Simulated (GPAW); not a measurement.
Ta2CN:

```
Ta N C
1.0
     3.14677    0.00000    0.00000
     0.00000    3.14677    0.00000
     0.00000    0.00000    4.45770
Ta N C
2 1 1
Direct
  0.50000 0.50000 0.50000
  0.00000 0.00000 0.00000
  0.50000 0.50000 0.00000
  0.00000 0.00000 0.50000
```

The cell comes from a database or a generator and needn't be the stable form of this composition.

- Program: GPAW 26.7.0
- Task: relaxation of cell and atoms
- Functional: PBEsol
- Potentials or basis: PAW data sets generated in the run's folder for this functional
- Cutoff: 800 eV
- Basis: pw
- k mesh: 6 × 6 × 5
- Occupations: fermi-dirac, width 0.05 eV
- Spin: no spin polarisation

At the start: pressure -9.9 GPa; volume 11.04 Å³/atom.

Task: How do energy, volume and symmetry change on relaxing?

Result: Over 5 steps the energy falls by 9.6 meV/atom and the volume is 10.71 Å³/atom (-3.0 %); space group P4/mmm (No. 123, to 0.05 Å).

Step by step:
| step | energy change (eV) | largest force (eV/Å) | pressure (GPa) | volume (Å³) |
| --- | --- | --- | --- | --- |
| 1 | 0.0000 | 0.0000 | -9.89 | 44.14 |
| 2 | -0.0169 | 0.0000 | -7.61 | 43.82 |
| 3 | -0.0383 | 0.0000 | 0.33 | 42.80 |
| 4 | -0.0384 | 0.0000 | 0.02 | 42.83 |
| 5 | -0.0384 | 0.0000 | -0.03 | 42.84 |

Final structure:
```cif
data_structure
_symmetry_space_group_name_H-M 'P 1'
_symmetry_Int_Tables_number 1
_cell_length_a 3.1128
_cell_length_b 3.1128
_cell_length_c 4.4211
_cell_angle_alpha 90.000
_cell_angle_beta 90.000
_cell_angle_gamma 90.000
_cell_volume 42.84
loop_
_atom_site_label
_atom_site_type_symbol
_atom_site_fract_x
_atom_site_fract_y
_atom_site_fract_z
_atom_site_occupancy
Ta1 Ta 0.50000 0.50000 0.50000 1
Ta2 Ta 0.00000 0.00000 0.00000 1
N1 N 0.50000 0.50000 0.00000 1
C1 C 0.00000 0.00000 0.50000 1
```

Caveat: the real-space grid changes only in steps as the cell moves.

The PBEsol cell relaxation behind this (4 atoms in its input) took 3.4 min (wall time) on one thread of Intel Xeon Platinum 8259CL (Skylake/Cascade Lake). The host was shared with other jobs.
